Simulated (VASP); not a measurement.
# SiRu (Pm-3m) in VASP: a series of runs, part 2 of 2

VASP 6.6.1. The steps go on from the part before.

## 4. Single point, PBEsol

This run uses another cell than the first one, of 12.40 Å³/atom, 1.007 times its volume.

INCAR reads:

```
SYSTEM = SiRu
PREC     = Accurate       ! precision mode
ENCUT    = 520            ! plane-wave cutoff, eV
EDIFF    = 1E-7           ! SCF threshold, eV
ISMEAR   = 0              ! smearing method
SIGMA    = 0.1            ! smearing width, eV
LREAL    = .FALSE.        ! projectors in reciprocal space
LASPH    = .TRUE.         ! aspherical terms in the spheres
NELM     = 100            ! most SCF steps
ALGO     = Normal         ! electronic algorithm
ISIF     = 2              ! what is computed and relaxed
LWAVE    = .FALSE.        ! write WAVECAR
LCHARG   = .FALSE.        ! write CHGCAR
GGA      = PS             ! functional
NBANDS   = 16             ! bands
```

KPOINTS reads:

```
Automatic mesh
0
G
  6 6 6
  0 0 0
```

POSCAR reads:

```
SiRu
1.0
    2.9161240700      0.0000000000      0.0000000000
    0.0000000000      2.9161240700      0.0000000000
    0.0000000000      0.0000000000      2.9161240700
Si Ru
1 1
Direct
    0.5000000000      0.5000000000      0.5000000000
    0.0000000000      0.0000000000      0.0000000000
```

Potentials or basis: VASP PAW PBE potentials, release 64 (Si, Ru_pv).

Started as:

```
$ cat potpaw_PBE.64/Si/POTCAR potpaw_PBE.64/Ru_pv/POTCAR > POTCAR
$ mpirun -np 1 vasp_std > vasp.out
```

OUTCAR:

```text
SYSTEM = SiRu
   PREC = Accurate
   ENCUT = 520
   EDIFF = 1E-7
   ISMEAR = 0
   LREAL = .FALSE.
   LASPH = .TRUE.
   NELM = 100
   ISIF = 2
   GGA = PS

 ion  position               nearest neighbor table
   1  0.500  0.500  0.500-   2 2.53   2 2.53   2 2.53   2 2.53   2 2.53   2 2.53   2 2.53   2 2.53

   2  0.000  0.000  0.000-   1 2.53   1 2.53   1 2.53   1 2.53   1 2.53   1 2.53   1 2.53   1 2.53

  LATTYP: Found a simple cubic cell.
 ALAT       =     2.9161240700

  Lattice vectors:

 A1 = (   2.9161240700,   0.0000000000,   0.0000000000)
 A2 = (   0.0000000000,   2.9161240700,   0.0000000000)
 A3 = (   0.0000000000,   0.0000000000,   2.9161240700)

Analysis of symmetry for initial positions (statically):
=====================================================================
 Subroutine PRICEL returns:
 Original cell was already a primitive cell.

 Routine SETGRP: Setting up the symmetry group for a
 simple cubic supercell.

 Subroutine GETGRP returns: Found 48 space group operations
 (whereof 48 operations were pure point group operations)
 out of a pool of 48 trial point group operations.

The static configuration has the point symmetry O_h .

Analysis of symmetry for dynamics (positions and initial velocities):
=====================================================================
 Subroutine PRICEL returns:
 Original cell was already a primitive cell.

 Routine SETGRP: Setting up the symmetry group for a
 simple cubic supercell.

 Subroutine GETGRP returns: Found 48 space group operations
 (whereof 48 operations were pure point group operations)
 out of a pool of 48 trial point group operations.

The dynamic configuration has the point symmetry O_h .

 Subroutine INISYM returns: Found 48 space group operations
 (whereof 48 operations are pure point group operations),
 and found     1 'primitive' translations

----------------------------------------------------------------------------------------

                                     Primitive cell

[... 107 lines left out ...]
  Fermi-wavevector in a.u.,A,eV,Ry     =   1.471272  2.780301 29.451737  2.164642
  Thomas-Fermi vector in A             =   2.586428
   LORBIT       =      0    0 simple, 1 ext, 2 COOP (PROOUT), +10 PAW based schemes
   GGA     = PS    functional components
   LHFCALC =     F    Hartree Fock is set to
   AEXX    =    0.0000 exact exchange contribution
   IVDW    =     0    specifies the selected vdW correction
   LEPSILON=     F    determine dielectric tensor
   LRPA    =     F    only Hartree local field effects (RPA)
 non-spin polarized calculation
 Gauss-broadening in eV      SIGMA  =   0.10
  energy-cutoff  :      520.00
  volume of cell :       24.80
 maximum number of plane-waves:       691
 NGX is ok and might be reduce to    24
   NGX = 11   NGY = 11   NGZ = 11

 number of electron      18.0000002 magnetization

 Free energy of the ion-electron system (eV)
  ---------------------------------------------------
  ext. energy  EPLUGINS =         0.00000000
  ---------------------------------------------------
  free energy    TOTEN  =       -17.35992703 eV

  energy without entropy =      -17.35681434  energy(sigma->0) =      -17.35837069

 E-fermi :  13.8109     XC(G=0): -13.3546

 val. band max:       13.7824466429   @ k =   0.5000   0.3333   0.3333
 cond. band min:      13.9677111110   @ k =   0.5000   0.5000   0.0000
 fundamental gap:      0.1852644681
 Fermi energy:        13.8109190534

 k-point     1 :       0.0000    0.0000    0.0000
  band No.  band energies     occupation
      1     -29.5224      2.00000
      2     -29.5224      2.00000
      3     -29.5224      2.00000
      4       0.1325      2.00000
      5       8.1354      2.00000
      6       8.1354      2.00000
[... 357 lines left out ...]
      3     -29.7323      2.00000
      4       6.2084      2.00000
      5       6.2084      2.00000
      6       6.2084      2.00000
[... 8 lines left out ...]
     15      19.8117      0.00000
     16      24.1319      0.00000

------------------------ aborting loop because EDIFF is reached ----------------------------------------

  FORCE on cell =-STRESS in cart. coord.  units (eV):
  Direction    XX          YY          ZZ          XY          YZ          ZX
  --------------------------------------------------------------------------------------
  -------------------------------------------------------------------------------------
  Total       -0.1587750     -0.1587750     -0.1587750      0.0000000      0.0000000     -0.0000000
  in kB      -10.2582869    -10.2582869    -10.2582869      0.0000000      0.0000000     -0.0000000
  external PRESSURE =     -10.2582869 kB  Pullay stress =       0.0000000 kB

 VOLUME and BASIS-vectors are now :
 -----------------------------------------------------------------------------
  energy-cutoff  :      520.00
  volume of cell :       24.80
      direct lattice vectors                 reciprocal lattice vectors
     2.916124070  0.000000000  0.000000000     0.342920938  0.000000000  0.000000000
     0.000000000  2.916124070  0.000000000     0.000000000  0.342920938  0.000000000
     0.000000000  0.000000000  2.916124070     0.000000000  0.000000000  0.342920938

 POSITION                                       TOTAL-FORCE (eV/Angst)
 -----------------------------------------------------------------------------------
      1.45806      1.45806      1.45806         0.000000      0.000000      0.000000
      0.00000      0.00000      0.00000         0.000000      0.000000      0.000000
 -----------------------------------------------------------------------------------
    total drift:                                0.000000      0.000000      0.000000

  FREE ENERGIE OF THE ION-ELECTRON SYSTEM (eV)
  ---------------------------------------------------
  free  energy   TOTEN  =       -17.3599270316 eV

  energy  without entropy=      -17.3568143427  energy(sigma->0) =      -17.35837069
```

Wall time 3.5 s (1 thread of Intel Xeon 6975P-C (Granite Rapids), shared host); peak memory 0.13 GiB.

What came out:

* Free energy: -17.3599 eV
* Pressure: -1.0 GPa
* Band gap on the k mesh: none (metal or under the smearing width)

Caveat: the PAW data sets were made with another functional, which shifts forces and pressure a little.

## 5. Single point, PBEsol (cell and atoms relaxed tightly for response)

INCAR reads:

```
  ALGO = Normal
  EDIFF = 1E-6
  ENCUT = 520
  GGA = PS
  ISIF = 2
  ISMEAR = -1
  LASPH = True
  LCHARG = False
  LREAL = False
  LWAVE = False
  NBANDS = 16
  NELM = 100
  PREC = Accurate
  SIGMA = 0.15
```

KPOINTS reads:

```
k-points
0
Gamma
  16 16 16
```

POSCAR reads:

```
SiRu
1.0
    2.9104822423      0.0000000000      0.0000000000
    0.0000000000      2.9104822423      0.0000000000
    0.0000000000      0.0000000000      2.9104822423
Si Ru
1 1
Direct
    0.5000000000      0.5000000000      0.5000000000
    0.0000000000      0.0000000000      0.0000000000
```

Potentials or basis: VASP PAW PBE potentials, release 64 (Si, Ru_pv).

Started as:

```
$ cat potpaw_PBE.64/Si/POTCAR potpaw_PBE.64/Ru_pv/POTCAR > POTCAR
$ mpirun -np 1 vasp_std > vasp.out
```

OUTCAR:

```text
EDIFF = 1E-6
   ENCUT = 520
   GGA = PS
   ISIF = 2
   ISMEAR = -1
   LASPH = True
   LREAL = False
   NELM = 100
   PREC = Accurate

 ion  position               nearest neighbor table
   1  0.500  0.500  0.500-   2 2.52   2 2.52   2 2.52   2 2.52   2 2.52   2 2.52   2 2.52   2 2.52

   2  0.000  0.000  0.000-   1 2.52   1 2.52   1 2.52   1 2.52   1 2.52   1 2.52   1 2.52   1 2.52

  LATTYP: Found a simple cubic cell.
 ALAT       =     2.9104822423

  Lattice vectors:

 A1 = (   2.9104822423,   0.0000000000,   0.0000000000)
 A2 = (   0.0000000000,   2.9104822423,   0.0000000000)
 A3 = (   0.0000000000,   0.0000000000,   2.9104822423)

Analysis of symmetry for initial positions (statically):
=====================================================================
 Subroutine PRICEL returns:
 Original cell was already a primitive cell.

 Routine SETGRP: Setting up the symmetry group for a
 simple cubic supercell.

 Subroutine GETGRP returns: Found 48 space group operations
 (whereof 48 operations were pure point group operations)
 out of a pool of 48 trial point group operations.

The static configuration has the point symmetry O_h .

Analysis of symmetry for dynamics (positions and initial velocities):
=====================================================================
 Subroutine PRICEL returns:
 Original cell was already a primitive cell.

 Routine SETGRP: Setting up the symmetry group for a
 simple cubic supercell.

 Subroutine GETGRP returns: Found 48 space group operations
 (whereof 48 operations were pure point group operations)
 out of a pool of 48 trial point group operations.

The dynamic configuration has the point symmetry O_h .

 Subroutine INISYM returns: Found 48 space group operations
 (whereof 48 operations are pure point group operations),
 and found     1 'primitive' translations

----------------------------------------------------------------------------------------

                                     Primitive cell

  volume of cell :      24.6544

  direct lattice vectors                    reciprocal lattice vectors
     2.910482242  0.000000000  0.000000000     0.343585673  0.000000000  0.000000000
     0.000000000  2.910482242  0.000000000     0.000000000  0.343585673  0.000000000
     0.000000000  0.000000000  2.910482242     0.000000000  0.000000000  0.343585673

  length of vectors
     2.910482242  2.910482242  2.910482242     0.343585673  0.343585673  0.343585673

  position of ions in fractional coordinates (direct lattice)
     0.500000000  0.500000000  0.500000000
     0.000000000  0.000000000  0.000000000

  ion indices of the primitive-cell ions
   primitive index   ion index
                 1           1
                 2           2

----------------------------------------------------------------------------------------

 KPOINTS: k-points

Automatic generation of k-mesh.
 Grid dimensions read from file:
 generate k-points for:   16   16   16

 Generating k-lattice:

  Cartesian coordinates                     Fractional coordinates (reciprocal lattice)
     0.021474105  0.000000000  0.000000000     0.062500000  0.000000000  0.000000000
     0.000000000  0.021474105  0.000000000     0.000000000  0.062500000  0.000000000
     0.000000000  0.000000000  0.021474105     0.000000000  0.000000000  0.062500000

  Length of vectors
     0.021474105  0.021474105  0.021474105

  Shift w.r.t. Gamma in fractional coordinates (k-lattice)
     0.000000000  0.000000000  0.000000000

 Subroutine IBZKPT returns following result:
 ===========================================

 Found    165 irreducible k-points:

 Following reciprocal coordinates:
            Coordinates               Weight
  0.000000  0.000000  0.000000      1.000000
  0.062500  0.000000  0.000000      6.000000
  0.125000  0.000000  0.000000      6.000000
  0.187500  0.000000  0.000000      6.000000
  0.250000  0.000000  0.000000      6.000000
  0.312500  0.000000  0.000000      6.000000
[... 16 lines left out ...]
  0.437500  0.125000  0.000000     24.000000
  0.500000  0.125000  0.000000     12.000000
 [... further k-points ...]
   k-points           NKPTS =    165   k-points in BZ     NKDIM =    165   number of bands    NBANDS=     16
   number of dos      NEDOS =    301   number of ions     NIONS =      2
   total plane-waves  NPLWV =  13824
   dimension x,y,z NGX =    24 NGY =   24 NGZ =   24
   dimension x,y,z NGXF=    48 NGYF=   48 NGZF=   48
   ions per type =               1   1
   NGX,Y,Z   is equivalent  to a cutoff of  13.71, 13.71, 13.71 a.u.
   NGXF,Y,Z  is equivalent  to a cutoff of  27.42, 27.42, 27.42 a.u.
 SYSTEM =  unknown system
   PREC   = accura    normal or accurate (medium, high low for compatibility)
   ISTART =      0    job   : 0-new  1-cont  2-samecut
   ICHARG =      2    charge: 1-file 2-atom 10-const
   ISPIN  =      1    spin polarized calculation?
   LNONCOLLINEAR =      F non collinear calculations
   LSORBIT =      F    spin-orbit coupling
   LASPH  =      T    aspherical Exc in radial PAW
   ENCUT  =  520.0 eV  38.22 Ry    6.18 a.u.   5.41  5.41  5.41*2*pi/ulx,y,z
   NELM   =    100;   NELMIN=  2; NELMDL= -5     # of ELM steps
   EDIFF  = 0.1E-05   stopping-criterion for ELM
   LREAL  =      F    real-space projection
   EDIFFG = 0.1E-04   stopping-criterion for IOM
   NSW    =      0    number of steps for IOM
   IBRION =     -1    ionic relax: 0-MD 1-quasi-New 2-CG
   NFREE  =      0    steps in history (QN), initial steepest desc. (CG)
   ISIF   =      2    stress and relaxation
   ISYM   =      2    0-nonsym 1-usesym 2-fastsym
   POTIM  = 0.5000    time-step for ionic-motion
   TEBEG  =    0.0;   TEEND  =   0.0 temperature during run
   PSTRESS=    0.0 pullay stress
   NELECT =      18.0000    total number of electrons
   NUPDOWN=      -1.0000    fix difference up-down
   EMIN   =  10.00;   EMAX   =-10.00  energy-range for DOS
   EFERMI =   0.00;   METHOD = LEGACY
   ISMEAR =    -1;   SIGMA  =   0.15  broadening in eV -4-tet -1-fermi 0-gaus
   EFERMI_NEDOS =   21; number of points for ismear=-14 and -15
   IALGO  =     38    algorithm
   IMIX   =      4    mixing-type and parameters
     AMIX     =   0.40;   BMIX     =  1.00
     AMIX_MAG =   1.60;   BMIX_MAG =  1.00
  volume/ion in A,a.u.               =      12.33        83.19
  Fermi-wavevector in a.u.,A,eV,Ry     =   1.474124  2.785691 29.566029  2.173042
  Thomas-Fermi vector in A             =   2.588934
   LORBIT       =      0    0 simple, 1 ext, 2 COOP (PROOUT), +10 PAW based schemes
   GGA     = PS    functional components
   LHFCALC =     F    Hartree Fock is set to
   AEXX    =    0.0000 exact exchange contribution
   IVDW    =     0    specifies the selected vdW correction
   LEPSILON=     F    determine dielectric tensor
   LRPA    =     F    only Hartree local field effects (RPA)
 non-spin polarized calculation
  energy-cutoff  :      520.00
  volume of cell :       24.65
 maximum number of plane-waves:       691
 NGX is ok and might be reduce to    24
   NGX = 11   NGY = 11   NGZ = 11

 number of electron      18.0000002 magnetization

 Free energy of the ion-electron system (eV)
  ---------------------------------------------------
  ext. energy  EPLUGINS =         0.00000000
  ---------------------------------------------------
  free energy    TOTEN  =       -17.35974651 eV

  energy without entropy =      -17.33338061  energy(sigma->0) =      -17.34656356

 E-fermi :  13.5533     XC(G=0): -13.3845

 val. band max:       13.5515141548   @ k =   0.5000   0.4375   0.2500
 cond. band min:      13.5649068174   @ k =   0.5000   0.4375   0.4375
 fundamental gap:      0.0133926625
 Fermi energy:        13.5532776498

 k-point     1 :       0.0000    0.0000    0.0000
  band No.  band energies     occupation
      1     -29.3757      2.00000
      2     -29.3757      2.00000
      3     -29.3757      2.00000
      4       0.1726      2.00000
      5       8.2229      2.00000
      6       8.2229      2.00000
[... 8 lines left out ...]
     15      24.3069      0.00000
     16      25.0692      0.00000
[... 419 lines left out ...]
 k-point    24 :       0.5000    0.1250    0.0000
  band No.  band energies     occupation
      1     -29.6599      2.00000
      2     -29.3907      2.00000
      3     -29.3459      2.00000
      4       3.9963      2.00000
      5       5.3844      2.00000
      6       9.3933      2.00000
[... 8 lines left out ...]
     15      23.6961      0.00000
     16      24.3216      0.00000

 [... further k-points ...]

------------------------ aborting loop because EDIFF is reached ----------------------------------------

  FORCE on cell =-STRESS in cart. coord.  units (eV):
  Direction    XX          YY          ZZ          XY          YZ          ZX
  --------------------------------------------------------------------------------------
  -------------------------------------------------------------------------------------
  Total        0.0321641      0.0321641      0.0321641      0.0000000     -0.0000000     -0.0000000
  in kB        2.0901986      2.0901986      2.0901986      0.0000000     -0.0000000     -0.0000000
  external PRESSURE =       2.0901986 kB  Pullay stress =       0.0000000 kB

 VOLUME and BASIS-vectors are now :
 -----------------------------------------------------------------------------
  energy-cutoff  :      520.00
  volume of cell :       24.65
      direct lattice vectors                 reciprocal lattice vectors
     2.910482242  0.000000000  0.000000000     0.343585673  0.000000000  0.000000000
     0.000000000  2.910482242  0.000000000     0.000000000  0.343585673  0.000000000
     0.000000000  0.000000000  2.910482242     0.000000000  0.000000000  0.343585673

 POSITION                                       TOTAL-FORCE (eV/Angst)
 -----------------------------------------------------------------------------------
      1.45524      1.45524      1.45524         0.000000      0.000000      0.000000
      0.00000      0.00000      0.00000         0.000000      0.000000      0.000000
 -----------------------------------------------------------------------------------
    total drift:                                0.000000      0.000000      0.000000

  FREE ENERGIE OF THE ION-ELECTRON SYSTEM (eV)
  ---------------------------------------------------
  free  energy   TOTEN  =       -17.3597465101 eV

  energy  without entropy=      -17.3333806074  energy(sigma->0) =      -17.34656356
```

stdout:

```text
POSCAR found type information on POSCAR SiRu
 POSCAR found :  2 types and       2 ions
 scaLAPACK will be used
 -----------------------------------------------------------------------------
|                                                                             |
|                                                                             |
|     You enforced a specific xc type in the INCAR file but a different       |
|     I HOPE YOU KNOW WHAT YOU ARE DOING!                                     |
|                                                                             |
 -----------------------------------------------------------------------------

 LDA part: xc-table for (Slater+PW92), standard interpolation
 POSCAR, INCAR and KPOINTS ok, starting setup
 FFT: planning ... GRIDC
 FFT: planning ... GRID_SOFT
 FFT: planning ... GRID
 WAVECAR not read
 entering main loop
```

It took 16 s on 1 thread of Intel Xeon 6975P-C (Granite Rapids), shared host; peak memory 0.18 GiB.

What came out:

* Free energy: -17.3597 eV
* Pressure: 0.2 GPa
* Band gap on the k mesh: none (metal or under the smearing width)

Caveat: the PAW data sets were made with another functional, which shifts forces and pressure a little.

## 6. The runs side by side

| task | cell | k mesh | cutoff (eV) | smearing | gap on the mesh (eV) | pressure (GPa) |
| --- | --- | --- | --- | --- | --- | --- |
| single point | Pm-3m, 12.31 Å³/atom | 14 × 14 × 14 | 520 | gaussian 0.1 eV | none | 0.2 |
| relaxation of cell and atoms | relaxed | 14 × 14 × 14 | 600 | gaussian 0.1 eV | none | 0.0 |
| single point | Pm-3m, 12.4 Å³/atom | 6 × 6 × 6 | 520 | gaussian 0.1 eV | none | -1.0 |
| single point | cell and atoms relaxed tightly for response | 16 × 16 × 16 | 520 | fermi-dirac 0.15 eV | none | 0.2 |

Alike in all rows: level PBEsol; potentials or basis VASP PAW PBE potentials, release 64 (Si, Ru_pv); no spin polarisation.

Caveats: the PAW data sets were made with another functional, which shifts forces and pressure a little.

Absolute energies hang on the potentials; compare differences alone.
